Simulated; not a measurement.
The system is EuMn2As2.

```xyz
5
Lattice="4.2870 0.0000 0.0000 -2.1435 3.7127 0.0000 0.0000 0.0000 7.2250" Properties=species:S:1:pos:R:3 pbc="T T T"
Eu    0.0000    0.0000    0.0000
As    2.1435    1.2376    5.3465
As    0.0000    2.4751    1.8785
Mn    2.1435    1.2376    2.7455
Mn    0.0000    2.4751    4.4795
```

Base run:

| Property | Result |
| --- | --- |
| Program | unnamed code |
| Functional | PBE |
| Potentials or basis | built-in PAW |
| Cutoff | 420 eV (not typed: the program's choice for these potentials) |
| k mesh | 7 × 7 × 4 |
| Occupations | fermi-dirac, width 0.05 eV |
| Spin | no spin polarisation |

Its results: band gap on the k mesh none (metal or under the smearing width); pressure -17.4 GPa; largest force 1.565 eV/Å.

**Question.** The run is repeated on the same cell with these changes: spin from no spin polarisation to collinear spin, random start. What comes out?

**Answer.** Band gap on the k mesh none (metal or under the smearing width); pressure -4.2 GPa; net moment -6.93 μB per cell; site moments Eu -6.73; As +0.02; Mn +3.80, -3.82 μB; largest force 0.602 eV/Å.

Caveats: without U or exact exchange the f levels are misplaced, which can close gaps and shift moments and volumes; forces of over 1 eV/Å show positions far from the minimum, so gaps and moduli don't describe the material at rest (some runs); spin-orbit coupling is left out, which moves the levels of the heavy elements (some runs).

Run times: of two timed runs behind this (PBE single point; inputs of 5 atoms), the shorter needed 34 s of wall time and the longer 49 s, on 2 threads of Arm Neoverse V2. Launch command: `dft run input.yaml --threads 2 --pin off --max-ram 5632MiB --backend cpu --events-out ev --progress --plain --runs-dir out`. The hosts were shared, and the program was a development build.
